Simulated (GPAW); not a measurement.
Runs of GPAW 26.7.0 on Li. Symmetry: Im-3m, No. 229, cubic system. Conventional cell: a = 3.509 Å, b = 3.509 Å, c = 3.509 Å, α = 90.00°, β = 90.00°, γ = 90.00°. Li (site symmetry m-3m) has 8 Li at 3.04 Å as nearest neighbours. 

| task | level | potentials or basis | cell | smearing | band path | band points | optimizer | fmax | max steps | gap on the mesh (eV) | pressure (GPa) | relaxed volume (Å³/atom) |
| --- | --- | --- | --- | --- | --- | --- | --- | --- | --- | --- | --- | --- |
| band structure | LDA | PAW data sets generated in the run's folder for this functional, pw | as given | fermi-dirac 0.05 eV | GHNGPH,PN | 60 | - | - | - | - | -1.5 | - |
| relaxation of cell and atoms | PBE+D3(BJ) | GPAW PAW data sets (gpaw-data 1.2.1), pw | relaxed | fermi-dirac 0.05 eV | - | - | BFGS | 0.02 eV/Å | 60 | none | 0.0 | 18.44 |
| band structure | TASK | GPAW PAW data sets (gpaw-data 1.2.1), pw | as given | fermi-dirac 0.05 eV | GHNGPH,PN | 60 | - | - | - | - | 3.2 | - |
| single point | PBE | GPAW PAW data sets (gpaw-data 1.2.1), pw | as given | gaussian 0.027 eV | - | - | - | - | - | none | -0.8 | - |
| relaxation of cell and atoms | PBEsol+D4 | PAW data sets generated in the run's folder for this functional, pw | relaxed | fermi-dirac 0.05 eV | - | - | BFGS | 0.02 eV/Å | 60 | none | 0.0 | 20.09 |
| single point | LDA | the program's PAW data sets (release 1.2.1) made for this functional, pw | as given | gaussian 0.05 eV | - | - | - | - | - | none | -1.5 | - |
| band structure | PBEint | PAW data sets generated in the run's folder for this functional, pw | as given | fermi-dirac 0.05 eV | GHNGPH,PN | 60 | - | - | - | - | (a) | - |
| single point | PBE | GPAW PAW data sets (gpaw-data 1.2.1), pw | as given | gaussian 0.024 eV | - | - | - | - | - | none | -0.8 | - |
| single point | PBE | GPAW PAW data sets (gpaw-data 1.2.1), pw | as given | gaussian 0.013 eV | - | - | - | - | - | none | -0.8 | - |
| single point | PBE | GPAW PAW data sets (gpaw-data 1.2.1), pw | as given | gaussian 0.026 eV | - | - | - | - | - | none | -0.8 | - |
| single point | PBE | GPAW PAW data sets (gpaw-data 1.2.1), pw | as given | gaussian 0.022 eV | - | - | - | - | - | none | -0.8 | - |
| single point | PBE | GPAW PAW data sets (gpaw-data 1.2.1), pw | as given | gaussian 0.021 eV | - | - | - | - | - | none | -0.8 | - |

Alike in all rows: no spin polarisation; k mesh 11 × 11 × 11; cutoff (eV) 800.

Estimate the missing entries.

(a) -0.5.

Caveats: the real-space grid changes only in steps as the cell moves (some runs); pairwise dispersion overbinds metals, which lowers pressure and volume (some runs); the volume moved by -15 % from the deposited cell, more than functionals usually miss (some runs); the PAW data sets were made with another functional, which shifts forces and pressure a little (some runs).

A k mesh can miss the band edges.

A gap of «none» marks a metal or a gap under the smearing width.

Not every run made on this cell is shown here.

Wall time of the runs: LDA single point, 4.1 s; PBE single point (6 runs), 4.2 to 4.5 s each; LDA band structure, 9.5 s; PBEint band structure, 9.8 s; PBEsol+D4 cell relaxation, 16 s; PBE+D3(BJ) cell relaxation, 17 s; TASK band structure, 49 s. They ran on one thread of AMD EPYC 7571 or Arm Neoverse V1. This isn't a like-for-like benchmark. The hosts were shared, so the times are rough.
